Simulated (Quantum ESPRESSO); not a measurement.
A run of Quantum ESPRESSO 7.5 is set up as follows.

pw.in

```
&CONTROL
  calculation = 'scf'
  prefix = 'pwscf'
  outdir = './tmp'
  pseudo_dir = './pseudo'
  tprnfor = .true.
  disk_io = 'low'
/
&SYSTEM
  ibrav = 0
  celldm(1) = 8
  nat = 7
  ntyp = 2
  ecutwfc = 84
  nbnd = 42
  occupations = 'smearing'
  smearing = 'mp'
  degauss = 0.00734986
/
&ELECTRONS
  conv_thr = 7d-09
  electron_maxstep = 150
  mixing_beta = 0.3
  mixing_mode = 'local-TF'
/
ATOMIC_SPECIES
N     14.0070 N.upf
W    183.8400 W.upf
CELL_PARAMETERS alat
  0.6826632130232  -0.0000000000000   0.0000000000000
 -0.3413316065046   0.5912036847032   0.0000000000000
  0.0000000000000   0.0000000000000   5.5487083334324
ATOMIC_POSITIONS crystal
N      0.0000000000    0.0000000000    0.3192848020
W      0.3333333333    0.6666666666    0.3795232014
N      0.0000000000    0.0000000000    0.4397616007
W      0.3333333333    0.6666666666    0.5000000000
N      0.0000000000    0.0000000000    0.5602383993
W      0.3333333333    0.6666666666    0.6204767986
N      0.0000000000    0.0000000000    0.6807151980
K_POINTS automatic
11 11 1 0 0 0
```

Contents of pp_density.in:

```
&INPUTPP
  prefix = 'pwscf'
  outdir = './tmp'
  filplot = 'density.dat'
  plot_num = 0
/
&PLOT
  nfile = 1
  filepp(1) = 'density.dat'
  iflag = 3
  output_format = 6
  fileout = 'density.cube'
/
```

pp_potential.in

```
&INPUTPP
  prefix = 'pwscf'
  outdir = './tmp'
  filplot = 'potential.dat'
  plot_num = 11
/
&PLOT
  nfile = 1
  filepp(1) = 'potential.dat'
  iflag = 3
  output_format = 6
  fileout = 'potential.cube'
/
```

Contents of pp_elf.in:

```
&INPUTPP
  prefix = 'pwscf'
  outdir = './tmp'
  filplot = 'elf.dat'
  plot_num = 8
/
&PLOT
  nfile = 1
  filepp(1) = 'elf.dat'
  iflag = 3
  output_format = 6
  fileout = 'elf.cube'
/
```

Potentials or basis: PseudoDojo 0.4.1 SR PBE standard.

Launch:

```console
$ OMP_NUM_THREADS=1 mpirun -n 2 pw.x -nk 2 -in pw.in > pw.out
$ OMP_NUM_THREADS=1 mpirun -n 1 pp.x -in pp_density.in > pp_density.out
$ OMP_NUM_THREADS=1 mpirun -n 1 pp.x -in pp_potential.in > pp_potential.out
$ OMP_NUM_THREADS=1 mpirun -n 1 pp.x -in pp_elf.in > pp_elf.out
```

Problem. Estimate the ionisation potential of the upper face.

Solution. 8.03 eV.

Problem. What does it give for the electron affinity of the upper face?

Solution. 7.90 eV.

Problem. Predict the band gap on the k mesh.

Solution. 0.13 eV, indirect (least direct gap 0.25 eV).

Problem. Predict the largest force.

Solution. 5.413 eV/Å.

Forces in eV/Å, atoms in the order of the input:
```
N    0.000  0.000  4.645
W    0.000  0.000 -5.413
N    0.000  0.000  0.690
W    0.000  0.000  0.000
N    0.000  0.000 -0.690
W    0.000  0.000  5.413
N    0.000  0.000 -4.645
```

Caveat: ionisation potential and electron affinity come from Kohn-Sham levels, which understate the gap; this smearing can shift energies of a crystal with a gap; spin-orbit coupling is left out, which moves the levels of the heavy elements. Expect the measured gap to be larger: semilocal functionals such as PBE lack the derivative discontinuity.

Cost: the Quantum ESPRESSO run behind this took 3.4 min on 2 MPI ranks of Arm Neoverse V1. The host was shared with other jobs, which can slow a run.
